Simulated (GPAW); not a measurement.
Runs of GPAW 26.7.0 on Co. Symmetry: P6_3/mmc, No. 194, hexagonal system. Conventional cell: a = 2.472 Å, b = 2.472 Å, c = 4.021 Å, α = 90.00°, β = 90.00°, γ = 120.00°. Around Co (site symmetry -6m2) lie 12 Co at 2.47 Å. 

| task | level | potentials or basis | U | cell | k mesh | smearing | band path | band points | optimizer | fmax | max steps | gap on the mesh (eV) | pressure (GPa) | moment (μB) |
| --- | --- | --- | --- | --- | --- | --- | --- | --- | --- | --- | --- | --- | --- | --- |
| band structure | PBEsol+U | PAW data sets generated in the run's folder for this functional, pw | Co d U = 3 eV | as given | 10 × 10 × 6 | fermi-dirac 0.05 eV | GMKGALHA,LM,KH | 60 | - | - | - | - | (a) | (b) |
| single point | PBE | GPAW PAW data sets (gpaw-data 1.2.1), pw | - | as given | 12 × 12 × 7 | gaussian 0.019 eV | - | - | - | - | - | none | 4.8 | 3.22 |
| single point | PBE | GPAW PAW data sets (gpaw-data 1.2.1), pw | - | as given | 12 × 12 × 7 | gaussian 0.1 eV | - | - | - | - | - | none | 4.8 | 3.21 |
| band structure | LDA+U | the program's PAW data sets (release 1.2.1) made for this functional, pw | Co d U = 6.2 eV | as given | 9 × 9 × 5 | fermi-dirac 0.05 eV | GMKGALHA,LM,KH | 80 | - | - | - | - | -2.0 | 4.00 |
| single point | PBE | GPAW PAW data sets (gpaw-data 1.2.1), pw | - | as given | 12 × 12 × 7 | gaussian 0.016 eV | - | - | - | - | - | none | 4.8 | 3.22 |
| relaxation of cell and atoms | PBEsol | PAW data sets generated in the run's folder for this functional, pw | - | relaxed | 9 × 9 × 5 | fermi-dirac 0.05 eV | - | - | BFGS | 0.02 eV/Å | 60 | none | -0.1 | 3.05 |
| single point | PBE | GPAW PAW data sets (gpaw-data 1.2.1), pw | - | as given | 12 × 12 × 7 | gaussian 0.015 eV | - | - | - | - | - | none | 4.8 | 3.22 |

Alike in all rows: spin collinear, ferromagnetic start; cutoff (eV) 600.

Problem. Estimate the missing entries.

Solution. (a) -0.5; (b) 3.60.

Caveats: the U is typed as a test and isn't derived for this compound (some runs); each step starts from the last one's moments, so a moment once lost doesn't come back (some runs); the real-space grid changes only in steps as the cell moves (some runs).

A k mesh can miss the band edges.

A gap of «none» marks a metal or a gap under the smearing width.

Not every run made on this cell is shown here.

Wall-clock times with 2 atoms in the input: PBE single point (4 runs), 24 to 25 s each; PBEsol+U band structure, 38 s; LDA+U band structure, 97 s; PBEsol cell relaxation, 2.6 min. They ran on one thread of various AMD EPYC, Arm Neoverse and Intel Xeon processors. Each time covers all that its run computed. The hosts were shared with other jobs, which can slow a run.
